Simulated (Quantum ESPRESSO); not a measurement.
HfPbO3: changing the pressure

The cell as given:

```
CELL_PARAMETERS angstrom
4.15548 0.00000 0.00000
0.00000 4.15548 0.00000
0.00000 0.00000 4.15548
ATOMIC_POSITIONS crystal
Pb 0.00000 0.00000 0.00000
Hf 0.50000 0.50000 0.50000
O 0.50000 0.50000 0.00000
O 0.50000 0.00000 0.50000
O 0.00000 0.50000 0.50000
```

The cell comes from a database or a generator and needn't be the stable form of this composition.

Kept alike: task relaxation of cell and atoms; functional PBEsol; k mesh 7 × 7 × 7; occupations fermi-dirac, width 0.05 eV; no spin polarisation. Program: Quantum ESPRESSO, GBRV 1.5 PBEsol, cutoff 707 eV. The mesh is that of the run's cell of 5 atoms. No spin-orbit coupling.

```tsv
pressure, P (GPa)	volume (Å³/atom)
0	13.905
2	13.755
5	?
10	13.232
20	12.700
30	12.261
```

The relaxations keep at least the cell's symmetry (Pm-3m). The runs follow the start's structure, whether or not it is the stable one at these pressures. P is the pressure aimed at, which the runs meet within some hundredths to tenths of a GPa.

Question: Fit the rows shown and predict the run at 5 GPa.

Answer: Murnaghan's form V = V0 (1 + B′P/B0)^(-1/B′) through the rows shown has V0 = 13.9044, B0 = 181.8 GPa and B′ = 4.14 (largest miss 0.0007); at P = 5 it gives 13.547 Å³/atom. The run gave: volume 13.546 Å³/atom.

Run times: 6 timed runs behind this (PBEsol cell relaxation; inputs of 5 atoms) needed 2 to 2.4 min of wall time each (median 2 min), on 2 MPI ranks of Arm Neoverse V2. Launch command: `OMP_NUM_THREADS=1 mpirun -n 2 pw.x -nk 2 -in pw.in > pw.out`. The hosts were shared with other jobs. Quantum ESPRESSO was version 7.5.
